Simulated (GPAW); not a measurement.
Crystal: SrNbO3.

```
Nb Sr O
1.0
     4.06969    0.00000    0.00000
     0.00000    4.06969    0.00000
     0.00000    0.00000    4.06969
Nb Sr O
1 1 3
Direct
  0.00000 0.00000 0.00000
  0.50000 0.50000 0.50000
  0.50000 0.00000 0.00000
  0.00000 0.00000 0.50000
  0.00000 0.50000 0.00000
```

The cell comes from a database or a generator and needn't be the stable form of this composition.

| Item | Value |
| --- | --- |
| Program | GPAW 26.7.0 |
| Task | relaxation of cell and atoms |
| Functional | PBEsol |
| Potentials or basis | PAW data sets generated in the run's folder for this functional |
| Cutoff | 800 eV |
| Basis | pw |
| k mesh | 6 × 6 × 6 |
| Occupations | fermi-dirac, width 0.05 eV |
| Spin | no spin polarisation |

At the start: pressure -7.5 GPa; volume 13.48 Å³/atom.

Problem. How do energy, volume and symmetry change on relaxing?

Solution. Over 4 steps the energy falls by 13.7 meV/atom and the volume is 12.90 Å³/atom (-4.3 %); space group Pm-3m (No. 221, to 0.05 Å).

The path:
```csv
step,energy change (eV),largest force (eV/Å),pressure (GPa),volume (Å³)
1,0.0000,0.0000,-7.49,67.40
2,-0.0158,0.0000,-6.65,67.04
3,-0.0683,0.0000,0.40,64.38
4,-0.0683,0.0000,-0.02,64.52
```

Final structure:
```
CELL_PARAMETERS angstrom
4.01077 0.00000 0.00000
0.00000 4.01077 0.00000
0.00000 0.00000 4.01077
ATOMIC_POSITIONS crystal
Nb 0.00000 0.00000 0.00000
Sr 0.50000 0.50000 0.50000
O 0.50000 0.00000 0.00000
O 0.00000 0.00000 0.50000
O 0.00000 0.50000 0.00000
```

Caveat: the real-space grid changes only in steps as the cell moves; an odd number of electrons without spin polarisation forces a metal; a magnetic or distorted state may lie lower.

Run time: the PBEsol cell relaxation behind this (5 atoms in its input) took 3 min of wall time on one thread of Arm Neoverse V1. The host was shared with other jobs, which can slow a run.
